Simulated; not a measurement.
# CuI, one cell by several methods

```
Cu I
1.0
     4.24370    0.00000    0.00000
    -2.12185    3.67515    0.00000
     0.00000    0.00000    6.98836
Cu I
2 2
Direct
  0.66667 0.33333 0.87268
  0.33333 0.66667 0.37268
  0.66667 0.33333 0.50232
  0.33333 0.66667 0.00232
```

Atoms are numbered in the order listed.

Structure from Materials Project entry mp-569346 (possibly hypothetical), not relaxed further.

No spin–orbit coupling, which matters for the heavy atoms here.

All numbers are computed: DFT, PBE, PAW with the program's default frozen-core files, scalar-relativistic; DFT, PBE, all-electron PAW with datasets made for the crystal, scalar-relativistic; DFT, PBE, all-electron LAPW, scalar-relativistic.

For PAW: a Γ-centred 7×7×4 k mesh, Fermi–Dirac smearing of 0.02 eV, cutoff 420 eV, no spin polarisation. The crystal-made all-electron datasets (AE datasets) take a cutoff of 220 eV at this cell. LAPW targets a basis error of 0.5 meV/atom. The runs share mesh, smearing and spin set-up. Plane-wave (PAW) pressures include the program's estimate of the Pulay term.

Stress and pressure are positive in compression.

Spin–orbit coupling is left out, which moves gradients at and beside heavy atoms by some per cent and at worst by a factor of two.

Levels count from the top of the valence band.

```json
{"quantity": "pressure (GPa)", "PAW": "1.27", "AE datasets": "1.28", "LAPW": "1.29"}
{"quantity": "stress xx (GPa)", "PAW": "1.16", "AE datasets": "1.17", "LAPW": "1.17"}
{"quantity": "stress zz (GPa)", "PAW": "1.50", "AE datasets": "1.51", "LAPW": "1.52"}
{"quantity": "force on Cu1, z (eV/Å)", "PAW": "0.045", "AE datasets": "0.045", "LAPW": "0.045"}
{"quantity": "force on I3, z (eV/Å)", "PAW": "-0.045", "AE datasets": "-0.045", "LAPW": "-0.045"}
{"quantity": "band gap (eV)", "PAW": "1.224", "AE datasets": "1.224", "LAPW": "1.224"}
{"quantity": "highest filled level at L (eV)", "PAW": "-1.187", "AE datasets": "-1.186", "LAPW": "-1.186"}
{"quantity": "lowest empty level at L (eV)", "PAW": "2.507", "AE datasets": "2.507", "LAPW": "2.507"}
{"quantity": "highest filled level at H (eV)", "PAW": "-1.121", "AE datasets": "-1.120", "LAPW": "-1.120"}
{"quantity": "lowest empty level at H (eV)", "PAW": "3.258", "AE datasets": "3.259", "LAPW": "3.259"}
{"quantity": "highest filled level at A (eV)", "PAW": "-0.406", "AE datasets": "-0.406", "LAPW": "-0.406"}
{"quantity": "lowest empty level at A (eV)", "PAW": "2.384", "AE datasets": "2.385", "LAPW": "2.385"}
{"quantity": "field gradient Vzz at Cu1 (10²¹ V/m²)", "PAW": "-0.21", "AE datasets": "-0.22", "LAPW": "–"}
{"quantity": "field gradient Vzz at I3 (10²¹ V/m²)", "PAW": "1.98", "AE datasets": "1.98", "LAPW": "–"}
```

PAW's pressure differs from the LAPW value by about 0.01 GPa or less.

Timing: 3 timed runs behind this (inputs of 4 atoms) took 77 s to 3.1 min of wall time each, on one thread (processor not recorded). Launch command: `dft run input.yaml --threads 1 --pin off --max-ram 4096MiB --backend cpu --events-out ev --progress --plain --runs-dir out`. The program was a development build.
